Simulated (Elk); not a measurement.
## Doping YMg through the nuclear charge of Y

The nuclei carry fractional charges, and the cell as many electrons: an alchemical model of alloying.

The cell is held:

```
cell (Å)
  3.7890 0.0000 0.0000
  0.0000 3.7890 0.0000
  0.0000 0.0000 3.7890
atom  nuclear charge  fractional position
  1  39.00  0.5000 0.5000 0.5000
  2  12.00  0.0000 0.0000 0.0000
```

The cell is entry 1537659 of the Crystallography Open Database, unrelaxed.

All numbers are PBE results (scalar-relativistic) from Elk 11.2.3 (with local patches), with a Γ-centred 8×8×8 k mesh, Fermi–Dirac smearing of 0.054 eV, R·Kmax = 7.5, lmax = 8, sphere radii Y 2.86, Mg 2.42 bohr, no spin polarisation. Methods: all-electron APW+lo with Dirac cores.

Elk's basis wasn't converged run by run.

Atom 1 changes charge, and the electrons follow. A fractional atom takes the basis of the next heavier element. The Mg 1s level counts as depth below the Fermi level (valence top where gapped). N(EF) comes from the interpolated density of states, gaps from the mesh and a band path.

| charges | gap (eV) | N(EF), interpolated DOS (states/eV/atom) | sphere electrons − Z, atom 1 | interstitial electrons | Mg 1s (eV) |
| --- | --- | --- | --- | --- | --- |
| 38.80 (Sr–Y) | 0.00 | 1.10 | -1.796 | 3.030 | 1254.84 |
| 38.85 (Sr–Y) | 0.00 | 1.12 | ? | 3.044 | 1254.83 |
| 39.00 (Y) | 0.00 | 1.16 | -1.837 | 3.081 | 1254.80 |
| 39.40 (Y–Zr) | 0.00 | 1.18 | -1.883 | 3.151 | 1254.79 |
| host + 0.40 e on a uniform background | 0.00 | 1.03 | -1.718 | ? | 1254.99 |

(1) Fill in "interstitial electrons" for the row "host + 0.40 e on a uniform background".

(2) Fill in "sphere electrons − Z, atom 1" for the row "38.85 (Sr–Y)".

(3) One more run of the series gave gap (eV) = 0.00, N(EF), interpolated DOS (states/eV/atom) = 1.14, sphere electrons − Z, atom 1 = -1.818, interstitial electrons = 3.057, Mg 1s (eV) = 1254.82. Which charges did it have?

(4) Test the rigid-band picture on the row 38.85 (Sr–Y).

Answers

(1) 3.316.

(2) -1.807.

(3) 38.90 (Sr–Y). This is the case that was computed; others weren't tested.

(4) It removes 0.15 electrons a cell. With a mean N(EF) of 2.28 states/eV a cell, rigid bands would move the Fermi level by -0.07 eV. The Mg 1s level deepens by +0.03 eV. The two needn't agree, since the added charge also shifts the potential at the watched atom.

Time and hardware: 6 timed runs behind this (inputs of 2 atoms) took 11 to 12 s of wall time each (median 11 s), on one thread of Arm Neoverse V2. Launch command: `OMP_NUM_THREADS=1 elk`. The machines were shared with other jobs.
